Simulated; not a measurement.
The cell is ZnGaAsSe (R3m) from a database structure; cell and atoms were relaxed with r2SCAN. It is trigonal, R3m (No. 160); conventional cell a = 4.003 Å, c = 19.700 Å, 22.78 Å³ an atom. Zn has 1 As at 2.43 Å and 3 Se at 2.48 Å; Ga has 3 As at 2.44 Å and 1 Se at 2.47 Å; As has 1 Zn at 2.43 Å and 3 Ga at 2.44 Å; Se has 1 Ga at 2.47 Å and 3 Zn at 2.48 Å.

```cif
data_structure
_symmetry_space_group_name_H-M 'R3m:H'
_symmetry_Int_Tables_number 160
_cell_length_a 4.0031
_cell_length_b 4.0031
_cell_length_c 19.7001
_cell_angle_alpha 90.000
_cell_angle_beta 90.000
_cell_angle_gamma 120.000
_cell_volume 273.40
loop_
_atom_site_label
_atom_site_type_symbol
_atom_site_symmetry_multiplicity
_atom_site_Wyckoff_symbol
_atom_site_fract_x
_atom_site_fract_y
_atom_site_fract_z
_atom_site_occupancy
Zn1 Zn 3 a 0.00000 0.00000 0.00223 1
Ga1 Ga 3 a 0.33333 0.66667 0.16497 1
As1 As 3 a 0.00000 0.00000 0.12556 1
Se1 Se 3 a 0.33333 0.66667 0.29058 1
```

3 runs of a PAW code on this cell differ in the functional (and in the settings that go with it). Levels are in eV from each run's valence top; v1 is the last filled band, c1 the first empty one.

Run A, mean stress -2.8 GPa (compression positive):
```
point     v4     v3     v2     v1    c1    c2
    Γ  -1.22  -0.13   0.00   0.00  0.54  1.49
    T  -1.04  -1.04  -0.32  -0.32  1.41  2.30
   H₂  -3.51  -3.39  -2.47  -1.46  2.56  3.34
```

Run B, mean stress +2.5 GPa (compression positive):
```
point     v4     v3     v2     v1    c1    c2
    Γ  -1.23  -0.13   0.00   0.00  0.77  1.66
    T  -1.04  -1.04  -0.31  -0.31  1.57  2.48
   H₂  -3.48  -3.36  -2.46  -1.45  2.68  3.47
```

Run C, mean stress 0.0 GPa (compression positive):
```
point     v4     v3     v2     v1    c1    c2
    Γ  -1.28  -0.14   0.00   0.00  1.28  2.10
    T  -1.10  -1.10  -0.31  -0.31  1.99  2.95
   H₂  -3.57  -3.44  -2.55  -1.48  3.02  3.85
```

**Question.** Match the runs to LDA, PBE, r2SCAN.

**Answer.** A is LDA, B is PBE, C is r2SCAN. In order of the gap: LDA 0.54, PBE 0.77, r2SCAN 1.28 eV. The stress vanishes for r2SCAN, which relaxed the cell.

The values are computed, spin-unpolarised, and not measurements.

Spin-orbit coupling is left out.

Wall-clock times with 4 atoms in the input: LDA single point, 11 s; PBE band structure, 15 s; PBE relaxation, 18 s; r2SCAN single point, 24 s; r2SCAN relaxation, 41 s. They ran on 2 threads of Intel Xeon Platinum 8488C (Sapphire Rapids). Launch command: `dft run input.yaml --threads 2 --pin off --max-ram 2211MiB --backend cpu --events-out ev --progress --plain --runs-dir out`. The times give a sense of scale, and aren't a controlled comparison. The hosts were shared, and the program was a development build.
